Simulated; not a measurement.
Runs of the program on Ba2IrO4. The structure is tetragonal, space group I4/mmm (No. 139). The conventional cell has a = 4.033 Å, b = 4.033 Å, c = 13.437 Å, α = 90.00°, β = 90.00°, γ = 90.00°. Ir (site symmetry 4/mmm) has 6 O at 2.02 to 2.07 Å as nearest neighbours. Ba (site symmetry 4mm) is surrounded by 9 O at 2.70 to 2.85 Å. Around O (site symmetry mmm) lie 2 Ir at 2.02 Å. Around O (site symmetry 4mm) lie 1 Ir at 2.07 Å. The cell is a database's computed one.

```csv
task,level,spin,cell,target pressure (GPa),points for each segment of the path,gap on the mesh (eV),pressure (GPa),largest force (eV/Å)
relaxation of cell and atoms,PBE,off,relaxed to 5 GPa,5,-,none,5.0,-
relaxation of cell and atoms,PBE,off,relaxed to 10 GPa,10,-,none,10.0,-
relaxation of cell and atoms,PBE,off,relaxed,0,-,none,0.0,-
relaxation of cell and atoms,PBE,off,relaxed to 20 GPa,20,-,none,20.0,-
relaxation of cell and atoms,PBE,off,relaxed to 2 GPa,2,-,none,2.0,-
band structure,PBEsol,off,as given,-,10,none,-5.4,0.16
band structure,PBEsol,"SOC, no magnetisation",as given,-,10,none,(a),0.13
relaxation of cell and atoms,PBE,off,relaxed to 30 GPa,30,-,none,30.0,-
```

Alike in all rows: potentials or basis built-in PAW; k mesh 9 × 9 × 9; cutoff (eV) 420; smearing fermi-dirac 0.05 eV.

Problem. Fill in the values left out.

Solution. (a) -4.6.

Caveats: an odd number of electrons without spin polarisation forces a metal (some runs); a magnetic or distorted state may lie lower (some runs); the plane-wave basis is chosen anew once the cell has moved, so the energies of steps on either side of that aren't comparable (some runs); the PAW data sets come from PBE, with cores solved anew for the run's functional, which leaves a small shift of forces and pressure (some runs); spin-orbit coupling is left out, which moves the levels of the heavy elements (some runs).

A k mesh can miss the band edges, and rows without SOC leave out spin-orbit coupling on Ba, Ir.

A gap of «none» marks a metal or a gap under the smearing width.

Wall-clock times with 7 atoms in the input: PBEsol band structure, 18 s on 4 threads of Arm Neoverse V2; PBE cell relaxation (6 runs), 36 to 66 s each on 4 threads of Arm Neoverse V1; PBEsol band structure with spin-orbit coupling, 1.8 min on 4 threads of Arm Neoverse V2. Launch command: `dft run input.yaml --threads 4 --pin off --max-ram 11264MiB --backend cpu --events-out ev --progress --plain --runs-dir out`. Each time covers all that its run computed. The hosts were shared, and the program was a development build.
